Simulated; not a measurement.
## CaB2H8: do the settings matter for the field gradients?

Cell: a computed structure from the Materials Project (it need not be an observed phase).

```cif
data_CaB2H8
_symmetry_space_group_name_H-M 'Fdd2'
_symmetry_Int_Tables_number 43
_cell_length_a 7.6815
_cell_length_b 13.1081
_cell_length_c 8.7069
_cell_angle_alpha 90.000
_cell_angle_beta 90.000
_cell_angle_gamma 90.000
loop_
_atom_site_label
_atom_site_type_symbol
_atom_site_symmetry_multiplicity
_atom_site_Wyckoff_symbol
_atom_site_fract_x
_atom_site_fract_y
_atom_site_fract_z
Ca Ca 8 a 0.7500 0.7500 0.7424
B B 16 b 0.7428 0.5290 0.7435
H7 H 16 b 0.6173 0.5866 0.7334
H11 H 16 b 0.3799 0.5739 0.2169
H15 H 16 b 0.2342 0.4936 0.3740
H19 H 16 b 0.7308 0.4578 0.6538
```

One atom of each set is listed; the run and its k-mesh use a cell of 22 atoms with edges of 7.87, 5.81, 7.60 Å.

Reference run. Method: Kohn–Sham DFT, PBE, plane waves and PAW, scalar-relativistic, 420 eV cutoff, Γ-centred 5×5×5 k-points, Fermi–Dirac smearing 0.02 eV.

Task: The input is changed as follows: `hamiltonian.xc`: pbe → rpbe. What happens to V_zz (10²¹ V/m²) and η?

Result: 

```tsv
site	V_zz reference	η reference	V_zz changed	η changed
Ca	-1.21	0.03	-1.24	0.04
B	0.23	0.45	0.23	0.44
H7	1.69	0.17	1.70	0.18
H11	1.69	0.09	1.70	0.09
H15	1.77	0.15	1.78	0.15
H19	1.80	0.15	1.81	0.15
```

No V_zz moves by more than 0.02. In per cent, |V_zz| changes by +2 on Ca, 0 on H (all sites that start above 0.5). SCF iterations: 6 and 6.

On the reference run: The lattice is static: at room temperature BH₄ may turn and average the couplings of its hydrogen.

Run times: of two timed runs behind this (inputs of 22 atoms), the shorter took 22 s of wall time and the longer 24 s, on one thread of Intel Xeon Platinum 8488C (Sapphire Rapids). Launch command: `dft run input.yaml --threads 1 --pin off --max-ram 2560MiB --backend cpu --events-out ev --progress --plain --runs-dir out`. The hosts were shared with other jobs. The program was a development build.
